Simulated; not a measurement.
# Energy ranking of TaBe₂ structures

Theory: DFT PBE, scalar-relativistic, plane waves, PAW. Settings: cutoff 420 eV, Γ-centred meshes no coarser than 0.19 Å⁻¹ for metals and 0.3 Å⁻¹ for insulators (2π included), Gaussian smearing.

These are static lattice energies at zero pressure. Larger cells and other orderings weren't all tried, so the list isn't exhaustive. For metals, differences of a few meV/atom aren't resolved. Spin–orbit coupling is left out. No run is spin-polarised.

| # | started from | space group | atoms | V (Å³/atom) | ΔE (meV/atom) | gap on mesh (eV) |
| --- | --- | --- | --- | --- | --- | --- |
| 1 | database cell | Fd-3m (No. 227) | 6 | 11.6 | 0 | 0.00 |
| 2 | sites of a reported Th2Ag cell, changed | I4/mcm (No. 140) | 6 | 12.0 | 477 | 0.00 |

The lowest structure: Space group Fd-3m (No. 227), cubic, a = 6.521 Å. Ta has 12 Be at 2.70 Å and 4 Ta at 2.82 Å; around Be lie 6 Be at 2.31 Å and 6 Ta at 2.70 Å. Its energy against the elements is -0.19 eV/atom. Energies over the elements count from the lowest elemental structures computed at the same level, with no empirical corrections.

```xyz
6
Lattice="0.0000 3.2605 3.2605 3.2605 0.0000 3.2605 3.2605 3.2605 0.0000" Properties=species:S:1:pos:R:3 pbc="T T T"
Ta    1.6303    1.6303    1.6303
Ta    0.0000    0.0000    0.0000
Be    2.4454    4.0756    2.4454
Be    2.4454    2.4454    4.0756
Be    4.0756    2.4454    2.4454
Be    4.0756    4.0756    4.0756
```

The second: Space group I4/mcm (No. 140), tetragonal, a = 4.158 Å, c = 8.293 Å. Around Ta lie 8 Be at 2.58 Å and 4 Ta at 2.94 Å; around Be lie 1 Be at 2.05 Å, 4 Be at 2.17 Å and 4 Ta at 2.58 Å.

Run times: 8 of the runs behind this took 4 s to 6.6 min of wall time each (median 18 s), on 1 to 4 threads of Arm Neoverse V2 or Intel Xeon Platinum 8488C (Sapphire Rapids), where recorded. Some hosts were shared, so the times are rough. The program was a development build.
